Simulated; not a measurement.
All cells below were computed with PBE (plane-wave PAW, no spin polarisation, atoms fixed as given).

**Question.** Which of them gave these results: gap on the mesh 0.67 eV, pressure -0.9 GPa, largest force 1.17 eV/Å, largest positive Bader charge +0.74 e?
A.
ZnAu (420 eV, 11×11×11 mesh on the cell that ran, as a rule the primitive one, fermi-dirac 0.1 eV)
```cif
data_structure
_symmetry_space_group_name_H-M 'Pm-3m'
_symmetry_Int_Tables_number 221
_cell_length_a 3.1323
_cell_length_b 3.1323
_cell_length_c 3.1323
_cell_angle_alpha 90.000
_cell_angle_beta 90.000
_cell_angle_gamma 90.000
_cell_volume 30.73
loop_
_atom_site_label
_atom_site_type_symbol
_atom_site_symmetry_multiplicity
_atom_site_Wyckoff_symbol
_atom_site_fract_x
_atom_site_fract_y
_atom_site_fract_z
_atom_site_occupancy
Au1 Au 1 a 0.00000 0.00000 0.00000 1
Zn1 Zn 1 b 0.50000 0.50000 0.50000 1
```
B.
K4HgP2 (420 eV, 6×6×6 mesh on the cell that ran, as a rule the primitive one, cold 0.0171 eV)
```cif
data_structure
_symmetry_space_group_name_H-M 'R-3m:H'
_symmetry_Int_Tables_number 166
_cell_length_a 5.6221
_cell_length_b 5.6221
_cell_length_c 28.5671
_cell_angle_alpha 90.000
_cell_angle_beta 90.000
_cell_angle_gamma 120.000
_cell_volume 781.97
loop_
_atom_site_label
_atom_site_type_symbol
_atom_site_symmetry_multiplicity
_atom_site_Wyckoff_symbol
_atom_site_fract_x
_atom_site_fract_y
_atom_site_fract_z
_atom_site_occupancy
K1 K 6 c 0.00000 0.00000 0.20750 1
Hg1 Hg 3 a 0.00000 0.00000 0.00000 1
P1 P 6 c 0.00000 0.00000 0.09330 1
K2 K 6 c 0.33333 0.66667 0.06857 1
```
C.
ScAgSn (420 eV, 6×6×8 mesh on the cell that ran, as a rule the primitive one, fermi-dirac 0.1 eV)
```
Sc Ag Sn
1.0
     3.51001    6.07951    0.00000
    -3.51001    6.07951    0.00000
     0.00000    0.00000    4.30102
Sc Ag Sn
3 3 3
Direct
  0.56180 0.43820 0.50000
  0.43820 0.00000 0.50000
  0.00000 0.56180 0.50000
  0.24340 0.75660 0.00000
  0.75660 0.00000 0.00000
  0.00000 0.24340 0.00000
  0.66670 0.66660 0.00000
  0.33330 0.33340 0.00000
  0.00000 0.00000 0.50000
```

**Answer.** B. The others gave ZnAu: no gap, 6.9 GPa; ScAgSn: no gap, 5.7 GPa.

Origins: ZnAu, a database entry at a rescaled volume; ScAgSn, a database entry at a rescaled volume; K4HgP2, a known structure type with other elements, at an estimated volume. Caveats for one or more cells: no spin-orbit coupling, which can shift this gap by tenths of an eV.

Time and hardware: 3 timed runs behind this (inputs of 2 to 9 atoms) needed 12 s to 3.4 min of wall time each, on one thread of various Arm Neoverse and Intel Xeon processors. Launch command: `dft run input.yaml --threads 1 --pin off --max-ram 2560MiB --backend cpu --events-out ev --progress --plain --runs-dir out`. The hosts were shared, so the times are rough. The program was a development build.
